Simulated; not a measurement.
## YSe under changes of volume

One of the cells (23.186 Å³/atom); the others are scaled copies at fixed shape and fractional positions:

```
Y Se
1.0
     0.00000    2.85150    2.85150
     2.85150    0.00000    2.85150
     2.85150    2.85150    0.00000
Y Se
1 1
Direct
  0.50000 0.50000 0.50000
  0.00000 0.00000 0.00000
```

```yaml
Program: an electronic-structure code
Functional: PBE
Potentials_or_basis: built-in PAW
Cutoff: "420 eV (not typed: the program's choice for these potentials)"
k_mesh: 8 × 8 × 8
Occupations: fermi-dirac, width 0.05 eV
Spin: no spin polarisation
```

```tsv
volume (Å³/atom)	energy over the lowest point (meV/atom)	pressure (GPa)
21.795	60.89	9.5
22.258	36.87	7.1
22.722	19.38	5.0
23.186	7.79	3.1
23.649	?	?
24.113	0.00	-0.2
24.577	2.80	-1.7
```

Q: What does the run at 23.649 Å³/atom give?

A: Energy over the lowest point 1.51 meV/atom; pressure 1.3 GPa.

Worked out: A Birch-Murnaghan fit of order 3 (a polynomial in V^(-2/3)) to the other rows has its minimum at 24.04 Å³/atom with B0 = V·E''(V) = 78 GPa and B' = 4.4. It gives 1.51 meV/atom at 23.649 Å³/atom, against the run's 1.51, and -dE/dV = 1.3 GPa, against 1.3.

Energies are extrapolated to zero smearing.

Timing: 7 timed runs behind this (PBE single point; inputs of 2 atoms) took 0.99 to 1.6 s of wall time each (median 1.5 s), on one thread of Intel Xeon at 2.3 GHz. Launch command: `dft run input.yaml --threads 1 --pin off --max-ram 3584MiB --backend cpu --events-out ev --progress --plain --runs-dir out`. The hosts were shared, and the program was a development build.
